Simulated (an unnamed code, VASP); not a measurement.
# Two plane-wave programs on MnH2O2

The input INCAR:

```
  PREC = Accurate
  ENCUT = 520
  EDIFF = 1E-7
  ISMEAR = -1
  SIGMA = 0.05
  LREAL = False
  LASPH = True
  NELM = 100
  ALGO = Normal
  ISIF = 2
  LWAVE = False
  LCHARG = False
  ISPIN = 2
  MAGMOM = 4 0 0 0 0
  LORBIT = 11
  LMAXMIX = 4
  GGA = PE
  NBANDS = 26
```

KPOINTS

```
regular mesh
0
Gamma
  9 9 6
```

Contents of POSCAR:

```
MnH2O2
1.0
    3.6306494612      0.0000000000      0.0000000000
   -1.8153247306      3.1442346657      0.0000000000
    0.0000000000      0.0000000000      4.4971242000
Mn O H
1 2 2
Direct
    0.3333333333      0.6666666667      0.9772430000
    0.6666666667      0.3333333333      0.2069390000
    0.0000000000      0.0000000000      0.7957940000
    0.6666666667      0.3333333333      0.4254620000
    0.0000000000      0.0000000000      0.0170370000
```

File input.yaml:

```yaml
crystal:
  lattice:
    - [3.6306494612, 0.0, 0.0]
    - [-1.8153247306, 3.1442346657, 0.0]
    - [0.0, 0.0, 4.4971242]
  atoms:
    - { symbol: Mn, position: [0.3333333333, 0.6666666667, 0.977243], spin: 4.0 }
    - { symbol: O, position: [0.6666666667, 0.3333333333, 0.206939] }
    - { symbol: O, position: [0.0, 0.0, 0.795794] }
    - { symbol: H, position: [0.6666666667, 0.3333333333, 0.425462] }
    - { symbol: H, position: [0.0, 0.0, 0.017037] }
hamiltonian:
  xc: pbe
  pseudopotentials: { kind: paw }
magnetization:
  spin_polarized: true
kpoints:
  mp_grid: { grid: [9, 9, 6] }
scf:
  occupations: { method: fermi_dirac, width: 0.05 }
output:
  forces: true
  stress: true
  eigenvalues: true
```

Change from the starting cell: volume scaled by 1.02.

Alike in both runs: task single point; functional PBE; k mesh 9 × 9 × 6; occupations fermi-dirac, width 0.05 eV; collinear spin, ferromagnetic start.

|  | VASP | unnamed code |
| --- | --- | --- |
| version | VASP 6.6.1 | unnamed code |
| potentials or method | VASP PAW PBE potentials, release 64 (Mn_pv, O, H) | unnamed-code PAW |
| plane-wave cutoff (eV) | 520 | 420 |
| valence electrons in the cell | 27 | 29 |

The unnamed code gave:

```
gap on the k mesh at the Fermi level (eV)                     : 0.78
least direct gap on the mesh (eV)                             : 0.86
pressure (GPa)                                                : -2.7
largest component of the traceless stress (GPa)               : 0.23
rms of the force components (eV/Å)                            : 0.179
net moment per atom (μB)                                      : 1.00
size of the moment on the site where the two differ most (μB) : 4.11
```

Which values does VASP return?

gap on the k mesh at the Fermi level (eV): 0.80; least direct gap on the mesh (eV): 0.88; pressure (GPa): -2.6; largest component of the traceless stress (GPa): 0.64; rms of the force components (eV/Å): 0.124; net moment per atom (μB): 1.00; size of the moment on the site where the two differ most (μB): 4.52.

Site moments also hang on the region over which each program counts them. Atom by atom the forces differ by 0.061 eV/Å (rms over components). The two sets of potentials don't hold the same shells in valence.

Caveats: a cell with one magnetic atom can't hold antiferromagnetic order, which such compounds often take; an odd mesh through Γ misses points on the zone boundary, where band edges often lie (VASP); odd divisions of the mesh miss points on the zone boundary, where band edges often lie, so the gap on the mesh can be too wide (unnamed code); the pressure holds a Pulay correction of +0.6 GPa for the finite cutoff (unnamed code).

Cost of the runs:

|  | VASP | unnamed code |
| --- | --- | --- |
| wall time | not given | 18 s |
| run on | 1 core | 2 threads |
| processor | Intel Xeon 6975P-C (Granite Rapids) | Intel Xeon at 2.5 GHz (Skylake/Cascade Lake) |
| launch command | `mpirun -np 1 vasp_std > vasp.out` | `dft run input.yaml --threads 2 --pin off --max-ram 5120MiB --backend cpu --events-out ev --progress --plain --runs-dir out` |

Each run was timed once on a shared host, so it is rough. A run may also have computed things that aren't shown. The unnamed code was a development build. These times show the scale of the cost.
